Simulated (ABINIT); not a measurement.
# MgO2 (Pa-3) in ABINIT: settings compared, part 2 of 2

ABINIT 10.8.3 (patched build). The steps go on from the part before.

### 3 Single point, PBEsol

The input, run.abi:

```
# Pseudopotentials
pp_dirpath "./"
pseudos "Mg.GGA_PBE-JTH.xml, O.GGA_PBE-JTH.xml"

# Structure
acell 3*1.0 Angstrom
rprim
     4.8286124700     0.0000000000     0.0000000000
     0.0000000000     4.8286124700     0.0000000000
     0.0000000000     0.0000000000     4.8286124700
ntypat 2
znucl 12 8
natom 12
typat 1 1 1 1 2 2 2 2 2 2 2 2
xred
     0.0000000000     0.0000000000     0.0000000000
     0.5000000000     0.0000000000     0.5000000000
     0.5000000000     0.5000000000     0.0000000000
     0.0000000000     0.5000000000     0.5000000000
     0.5894244400     0.9105755600     0.0894244400
     0.9105755600     0.0894244400     0.5894244400
     0.0894244400     0.5894244400     0.9105755600
     0.4105755600     0.4105755600     0.4105755600
     0.5894244400     0.5894244400     0.5894244400
     0.9105755600     0.4105755600     0.0894244400
     0.0894244400     0.9105755600     0.4105755600
     0.4105755600     0.0894244400     0.9105755600

# Plane-wave basis
ecut 625.861884 eV
pawecutdg 45.0

# k points
kptopt 1
ngkpt 2 2 2
nshiftk 1
shiftk 0.0 0.0 0.0

# Exchange and correlation
ixc -116133

# Bands and occupations
nband 53
occopt 3
tsmear 0.00183747

# SCF cycle
nstep 100
tolvrs 1.0e-9

# Output
iomode 3
prtwf 0
prtden 0
prteig 0
prtebands 0
enunit 1
```

Potentials or basis: JTH PAW PBE v2.0.

Run with:

```console
$ abinit run.abi > log 2>&1
```

run.abo:

```text
.Version 10.8.3 of ABINIT
 Symmetries : space group Pa -3 (#205); Bravais cP (primitive cubic)
================================================================================
 Values of the parameters that define the memory need of the present run
     intxc =       0    ionmov =       0      iscf =      17    lmnmax =       8
     lnmax =       4     mgfft =      40  mpssoang =       2    mqgrid =    3001
     natom =      12  nloc_mem =       2    nspden =       1   nspinor =       1
    nsppol =       1      nsym =      24    n1xccc =       1    ntypat =       2
    occopt =       3   xclevel =       2
       mpw =        2016          nfft =       64000          nkpt =           4
 PAW method is used; the additional fine FFT grid is defined by:
   mgfftf=        60    nfftf =    216000
================================================================================
================================================================================

--------------------------------------------------------------------------------
------------- Echo of variables that govern the present computation ------------
--------------------------------------------------------------------------------
 -outvars: echo values of preprocessed input variables --------
            acell      1.8897261259E+00  1.8897261259E+00  1.8897261259E+00 Bohr
              amu      2.43050000E+01  1.59994000E+01
             ecut      2.30000000E+01 Hartree
           enunit           1
              ixc     -116133
         kptrlatt        2    0    0      0    2    0      0    0    2
          kptrlen      1.82495103E+01
            natom          12
            nband          53
            ngfft          40      40      40
          ngfftdg          60      60      60
             nkpt           4
            nstep         100
             nsym          24
           ntypat           2
           occopt           3
        pawecutdg      4.50000000E+01 Hartree
         pawxcdev           0
           prtden           0
        prtebands           0
[... 316 lines left out ...]
Total energy        : -1.39989776817534E+03
Total energy DC     : -1.39989776554153E+03
Total energy (eV)   : -3.80931588747059E+04
Total energy DC (eV): -3.80931588030362E+04
...

 Cartesian components of stress tensor (hartree/bohr^3)
  sigma(1 1)= -1.67760615E-05  sigma(3 2)=  0.00000000E+00
  sigma(2 2)= -1.67760615E-05  sigma(3 1)=  0.00000000E+00
  sigma(3 3)= -1.67760615E-05  sigma(2 1)=  0.00000000E+00

-Cartesian components of stress tensor (GPa)         [Pressure=  4.9357E-01 GPa]
- sigma(1 1)= -4.93568771E-01  sigma(3 2)=  0.00000000E+00
- sigma(2 2)= -4.93568771E-01  sigma(3 1)=  0.00000000E+00
- sigma(3 3)= -4.93568771E-01  sigma(2 1)=  0.00000000E+00

== END DATASET(S) ==============================================================
================================================================================

 -outvars: echo values of variables after computation  --------
            acell      1.8897261259E+00  1.8897261259E+00  1.8897261259E+00 Bohr
           etotal     -3.8266816255E+02
            fcart     -0.0000000000E+00 -7.2280144832E-20  7.2280144832E-20
                      -0.0000000000E+00 -7.2280144832E-20  7.2280144832E-20
                      -0.0000000000E+00 -7.2280144832E-20  7.2280144832E-20
                      -0.0000000000E+00 -7.2280144832E-20  7.2280144832E-20
                      -4.5166567778E-03  4.5166567778E-03 -4.5166567778E-03
                       4.5166567778E-03 -4.5166567778E-03 -4.5166567778E-03
                      -4.5166567778E-03 -4.5166567778E-03  4.5166567778E-03
                       4.5166567778E-03  4.5166567778E-03  4.5166567778E-03
                      -4.5166567778E-03 -4.5166567778E-03 -4.5166567778E-03
                       4.5166567778E-03  4.5166567778E-03 -4.5166567778E-03
                      -4.5166567778E-03  4.5166567778E-03  4.5166567778E-03
                       4.5166567778E-03 -4.5166567778E-03  4.5166567778E-03
            rprim      4.8286124700E+00  0.0000000000E+00  0.0000000000E+00
                       0.0000000000E+00  4.8286124700E+00  0.0000000000E+00
                       0.0000000000E+00  0.0000000000E+00  4.8286124700E+00
           strten     -1.6776061547E-05 -1.6776061547E-05 -1.6776061547E-05
                       0.0000000000E+00  0.0000000000E+00  0.0000000000E+00
           xangst      0.0000000000E+00  0.0000000000E+00  0.0000000000E+00
                       2.4143062350E+00  0.0000000000E+00  2.4143062350E+00
                       2.4143062350E+00  2.4143062350E+00  0.0000000000E+00
                       0.0000000000E+00  2.4143062350E+00  2.4143062350E+00
                       2.8461022011E+00  4.3968165039E+00  4.3179596611E-01
                       4.3968165039E+00  4.3179596611E-01  2.8461022011E+00
                       4.3179596611E-01  2.8461022011E+00  4.3968165039E+00
                       1.9825102689E+00  1.9825102689E+00  1.9825102689E+00
                       2.8461022011E+00  2.8461022011E+00  2.8461022011E+00
                       4.3968165039E+00  1.9825102689E+00  4.3179596611E-01
                       4.3179596611E-01  4.3968165039E+00  1.9825102689E+00
                       1.9825102689E+00  4.3179596611E-01  4.3968165039E+00
             xred      0.0000000000E+00  0.0000000000E+00  0.0000000000E+00
                       5.0000000000E-01  0.0000000000E+00  5.0000000000E-01
                       5.0000000000E-01  5.0000000000E-01  0.0000000000E+00
                       0.0000000000E+00  5.0000000000E-01  5.0000000000E-01
                       5.8942444000E-01  9.1057556000E-01  8.9424440000E-02
                       9.1057556000E-01  8.9424440000E-02  5.8942444000E-01
                       8.9424440000E-02  5.8942444000E-01  9.1057556000E-01
                       4.1057556000E-01  4.1057556000E-01  4.1057556000E-01
                       5.8942444000E-01  5.8942444000E-01  5.8942444000E-01
                       9.1057556000E-01  4.1057556000E-01  8.9424440000E-02
                       8.9424440000E-02  9.1057556000E-01  4.1057556000E-01
                       4.1057556000E-01  8.9424440000E-02  9.1057556000E-01
 Calculation completed.
```

Results:

* Free energy: -10412.9312 eV
* Pressure: 0.5 GPa
* Largest force: 0.402 eV/Å
* Band gap on the k mesh: 3.93 eV, indirect (least direct gap 4.05 eV)

Forces in eV/Å, atoms in the order of the input:
```
Mg   0.000  0.000  0.000
Mg   0.000  0.000  0.000
Mg   0.000  0.000  0.000
Mg   0.000  0.000  0.000
O   -0.232  0.232 -0.232
O    0.232 -0.232 -0.232
O   -0.232 -0.232  0.232
O    0.232  0.232  0.232
O   -0.232 -0.232 -0.232
O    0.232  0.232 -0.232
O   -0.232  0.232  0.232
O    0.232 -0.232  0.232
```

Caveat: the k mesh is coarse (spacing up to 0.65 Å⁻¹), so the values aren't converged; the PAW data sets were made with another functional, which shifts forces and pressure a little; the atomic spheres overlap.

### 4 Single point, PBE

Edit run.abi of step 3 so:

```diff
@@ -1,2 +1 @@
-# Pseudopotentials
 pp_dirpath "./"
@@ -4,3 +3,2 @@
 
-# Structure
 acell 3*1.0 Angstrom
@@ -28,9 +26,7 @@
 
-# Plane-wave basis
-ecut 625.861884 eV
+ecut 23.0
 pawecutdg 45.0
 
-# k points
 kptopt 1
-ngkpt 2 2 2
+ngkpt 4 4 4
 nshiftk 1
@@ -38,6 +34,4 @@
 
-# Exchange and correlation
-ixc -116133
+ixc 11
 
-# Bands and occupations
 nband 53
@@ -46,3 +40,2 @@
 
-# SCF cycle
 nstep 100
@@ -50,6 +43,4 @@
 
-# Output
 iomode 3
 prtwf 0
-prtden 0
 prteig 0
@@ -57 +48,5 @@
 enunit 1
+prtden 1
+prtvha 1
+prtvclmb 1
+prtpot 1
```

Potentials or basis: JTH PAW PBE v2.0.

Run with:

```console
$ abinit run.abi > log 2>&1
```

run.abo:

```text
.Version 10.8.3 of ABINIT
 Symmetries : space group Pa -3 (#205); Bravais cP (primitive cubic)
================================================================================
 Values of the parameters that define the memory need of the present run
     intxc =       0    ionmov =       0      iscf =      17    lmnmax =       8
     lnmax =       4     mgfft =      40  mpssoang =       2    mqgrid =    3001
     natom =      12  nloc_mem =       2    nspden =       1   nspinor =       1
    nsppol =       1      nsym =      24    n1xccc =       1    ntypat =       2
    occopt =       3   xclevel =       2
       mpw =        4016          nfft =       64000          nkpt =          11
 PAW method is used; the additional fine FFT grid is defined by:
   mgfftf=        60    nfftf =    216000
================================================================================
================================================================================

--------------------------------------------------------------------------------
------------- Echo of variables that govern the present computation ------------
--------------------------------------------------------------------------------
 -outvars: echo values of preprocessed input variables --------
            acell      1.8897261259E+00  1.8897261259E+00  1.8897261259E+00 Bohr
              amu      2.43050000E+01  1.59994000E+01
             ecut      2.30000000E+01 Hartree
           enunit           1
              ixc          11
         kptrlatt        4    0    0      0    4    0      0    0    4
          kptrlen      3.64990205E+01
            natom          12
            nband          53
            ngfft          40      40      40
          ngfftdg          60      60      60
             nkpt          11
            nstep         100
             nsym          24
           ntypat           2
           occopt           3
        pawecutdg      4.50000000E+01 Hartree
         pawxcdev           0
        prtebands           0
           prteig           0
[... 322 lines left out ...]
Total energy        : -1.40355262825341E+03
Total energy DC     : -1.40355261863574E+03
Total energy (eV)   : -3.81926126839652E+04
Total energy DC (eV): -3.81926124222552E+04
...

 Cartesian components of stress tensor (hartree/bohr^3)
  sigma(1 1)= -1.83053275E-04  sigma(3 2)=  0.00000000E+00
  sigma(2 2)= -1.83053275E-04  sigma(3 1)=  0.00000000E+00
  sigma(3 3)= -1.83053275E-04  sigma(2 1)=  0.00000000E+00

-Cartesian components of stress tensor (GPa)         [Pressure=  5.3856E+00 GPa]
- sigma(1 1)= -5.38561330E+00  sigma(3 2)=  0.00000000E+00
- sigma(2 2)= -5.38561330E+00  sigma(3 1)=  0.00000000E+00
- sigma(3 3)= -5.38561330E+00  sigma(2 1)=  0.00000000E+00

== END DATASET(S) ==============================================================
================================================================================

 -outvars: echo values of variables after computation  --------
            acell      1.8897261259E+00  1.8897261259E+00  1.8897261259E+00 Bohr
           etotal     -3.8361779061E+02
            fcart     -3.6140072416E-20  1.8070036208E-20 -0.0000000000E+00
                      -3.6140072416E-20  1.8070036208E-20 -0.0000000000E+00
                      -3.6140072416E-20  1.8070036208E-20 -0.0000000000E+00
                      -3.6140072416E-20  1.8070036208E-20 -0.0000000000E+00
                      -1.6724017998E-03  1.6724017998E-03 -1.6724017998E-03
                       1.6724017998E-03 -1.6724017998E-03 -1.6724017998E-03
                      -1.6724017998E-03 -1.6724017998E-03  1.6724017998E-03
                       1.6724017998E-03  1.6724017998E-03  1.6724017998E-03
                      -1.6724017998E-03 -1.6724017998E-03 -1.6724017998E-03
                       1.6724017998E-03  1.6724017998E-03 -1.6724017998E-03
                      -1.6724017998E-03  1.6724017998E-03  1.6724017998E-03
                       1.6724017998E-03 -1.6724017998E-03  1.6724017998E-03
            rprim      4.8286124700E+00  0.0000000000E+00  0.0000000000E+00
                       0.0000000000E+00  4.8286124700E+00  0.0000000000E+00
                       0.0000000000E+00  0.0000000000E+00  4.8286124700E+00
           strten     -1.8305327546E-04 -1.8305327546E-04 -1.8305327546E-04
                       0.0000000000E+00  0.0000000000E+00  0.0000000000E+00
           xangst      0.0000000000E+00  0.0000000000E+00  0.0000000000E+00
                       2.4143062350E+00  0.0000000000E+00  2.4143062350E+00
                       2.4143062350E+00  2.4143062350E+00  0.0000000000E+00
                       0.0000000000E+00  2.4143062350E+00  2.4143062350E+00
                       2.8461022011E+00  4.3968165039E+00  4.3179596611E-01
                       4.3968165039E+00  4.3179596611E-01  2.8461022011E+00
                       4.3179596611E-01  2.8461022011E+00  4.3968165039E+00
                       1.9825102689E+00  1.9825102689E+00  1.9825102689E+00
                       2.8461022011E+00  2.8461022011E+00  2.8461022011E+00
                       4.3968165039E+00  1.9825102689E+00  4.3179596611E-01
                       4.3179596611E-01  4.3968165039E+00  1.9825102689E+00
                       1.9825102689E+00  4.3179596611E-01  4.3968165039E+00
             xred      0.0000000000E+00  0.0000000000E+00  0.0000000000E+00
                       5.0000000000E-01  0.0000000000E+00  5.0000000000E-01
                       5.0000000000E-01  5.0000000000E-01  0.0000000000E+00
                       0.0000000000E+00  5.0000000000E-01  5.0000000000E-01
                       5.8942444000E-01  9.1057556000E-01  8.9424440000E-02
                       9.1057556000E-01  8.9424440000E-02  5.8942444000E-01
                       8.9424440000E-02  5.8942444000E-01  9.1057556000E-01
                       4.1057556000E-01  4.1057556000E-01  4.1057556000E-01
                       5.8942444000E-01  5.8942444000E-01  5.8942444000E-01
                       9.1057556000E-01  4.1057556000E-01  8.9424440000E-02
                       8.9424440000E-02  9.1057556000E-01  4.1057556000E-01
                       4.1057556000E-01  8.9424440000E-02  9.1057556000E-01
 Calculation completed.
```

Results:

```
Free energy            : -10438.7719 eV
Pressure               : 5.4 GPa
Largest force          : 0.149 eV/Å
Band gap on the k mesh : 3.95 eV, indirect (least direct gap 4.15 eV)
```

Forces on the atoms (eV/Å):
```
Mg   0.000  0.000  0.000
Mg   0.000  0.000  0.000
Mg   0.000  0.000  0.000
Mg   0.000  0.000  0.000
O   -0.086  0.086 -0.086
O    0.086 -0.086 -0.086
O   -0.086 -0.086  0.086
O    0.086  0.086  0.086
O   -0.086 -0.086 -0.086
O    0.086  0.086 -0.086
O   -0.086  0.086  0.086
O    0.086 -0.086  0.086
```

Caveat: the atomic spheres overlap. PBE gaps usually lie below the measured ones, often by a third to a half.

### 5 Overview

```tsv
level	k mesh	mesh quality	gap on the mesh (eV)	pressure (GPa)	largest force (eV/Å)
PBE	5 × 5 × 5	not flagged	3.97	5.4	0.15
PBEsol	2 × 2 × 2	coarse	3.93	0.5	0.40
PBE	4 × 4 × 4	not flagged	3.95	5.4	0.15
```

Alike in all rows: task single point; potentials or basis JTH PAW PBE v2.0; no spin polarisation; cell as given; cutoff (eV) 626; smearing fermi-dirac 0.05 eV.

Caveats: some runs use coarse meshes; the atomic spheres overlap; an odd mesh through Γ misses points on the zone boundary, where band edges often lie (some runs); the PAW data sets were made with another functional, which shifts forces and pressure a little (some runs).

Total energies depend on the potentials used, so only differences within one code and one set of settings carry meaning.
